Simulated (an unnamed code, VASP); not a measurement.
# TiSi: VASP beside the unnamed code

The input INCAR:

```
ALGO = Normal
EDIFF = 1E-6
ENCUT = 520
ISIF = 2
ISMEAR = 0
LASPH = T
LCHARG = T
LELF = T
LREAL = F
LVHAR = T
LWAVE = F
NBANDS = 15
NELM = 100
PREC = Accurate
SIGMA = 0.15
```

File KPOINTS:

```
k-points
0
Gamma
  18 18 12
```

File POSCAR:

```
TiSi
1.0
    1.8161780000     -2.1176240000      0.0794577875
    1.8161780000      2.1176240000      0.0794577875
    0.1664221125      0.0000000000      3.8039340000
Ti Si
1 1
Direct
    0.5000000000      0.5000000000      0.0000000000
    0.0000000000      0.0000000000      0.5000000000
```

Input for the unnamed code:

```yaml
crystal:
  lattice:
    - [1.816178, -2.117624, 0.0794577875]
    - [1.816178, 2.117624, 0.0794577875]
    - [0.1664221125, 0.0, 3.803934]
  atoms:
    - { symbol: Ti, position: [0.5, 0.5, 0.0] }
    - { symbol: Si, position: [0.0, 0.0, 0.5] }
basis:
  ecutwfc: 420
kpoints:
  mp_grid: { grid: [18, 18, 12] }
hamiltonian:
  xc: lda
scf:
  occupations: { method: gaussian, width: 0.15 }
output:
  forces: true
  stress: true
  eigenvalues: true
```

Change from the starting cell: strain +0.0875 x Voigt [0, 0, 0, 0, 1, 0], atoms carried along.

Alike in both runs: task single point; functional LDA; k mesh 18 × 18 × 12; occupations gaussian, width 0.15 eV; no spin polarisation.

|  | VASP | unnamed code |
| --- | --- | --- |
| version | VASP 6.6.1 | unnamed code |
| potentials or method | VASP PAW LDA potentials, release 64 (Ti_sv, Si) | scalar-relativistic, plane waves, PAW |
| plane-wave cutoff (eV) | 520 | 420 |
| valence electrons in the cell | 16 | 16 |

```csv
,VASP,unnamed code,unnamed code less VASP
gap on the k mesh at the Fermi level (eV),none,none,-
pressure (GPa),-5.8,-5.9,-0.14
largest component of the traceless stress (GPa),12.61,12.56,-0.049
```

A gap of «none» marks a metal or a gap that the smearing closes.
